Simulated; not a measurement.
# Formation energy of BaPd2As2

Level of theory: DFT, PBE with spin–orbit coupling, two-component spinors; plane waves to 420 eV with PAW datasets, Γ-centred 6×6×6 mesh, 0.05 eV Gaussian smearing. The datasets are the program's generated set soft_2.

The chain of runs began from a structure of the Materials Project database, expanded in volume; all values here are this work's own. Such entries can be computed or ordered models and not known phases.

The structure is tetragonal, space group P4/mmm (No. 123). Conventional cell: a = 4.389 Å, b = 4.389 Å, c = 5.831 Å, α = 90.00°, β = 90.00°, γ = 90.00°. As (site symmetry 4mm) has 4 Pd at 2.58 Å and 1 As at 2.71 Å as nearest neighbours. Around Ba (site symmetry 4/mmm) lie 8 As at 3.47 Å and 8 Pd at 3.65 Å. Pd (site symmetry mmm) has 4 As at 2.58 Å as nearest neighbours. (Neighbours are counted to 15 % beyond the shortest distance.)

The elements were computed in their standard states with the same datasets, cutoff and functional. Total energies depend on the potentials used, so only differences within one code and one set of settings carry meaning.

Energy of the relaxed cell (5 atoms, smearing extrapolated to zero): -29620.500 eV. Elements, in eV/atom: As -4856.264, Ba -5954.300, Pd -6974.922.

Task: What is the formation energy?

Result: [-29620.500 − (2 × -4856.264 + 1 × -5954.300 + 2 × -6974.922)] / 5 = -0.77 eV/atom, or -74 kJ per mole of atoms.

The value is for 0 K, without zero-point energy. A negative value shows stability against the elements alone, not against other compounds or structures.

Run time: the run behind this (5 atoms in its input, 3 SCF iterations) took 3.5 min on 4 threads of Arm Neoverse V2, with a peak memory of 2.1 GiB. Launch command: `dft run input.yaml --threads 4 --pin off --max-ram 7168MiB --backend cpu --events-out ev --progress --plain --runs-dir out`. The host was shared with other jobs. The program was a development build.
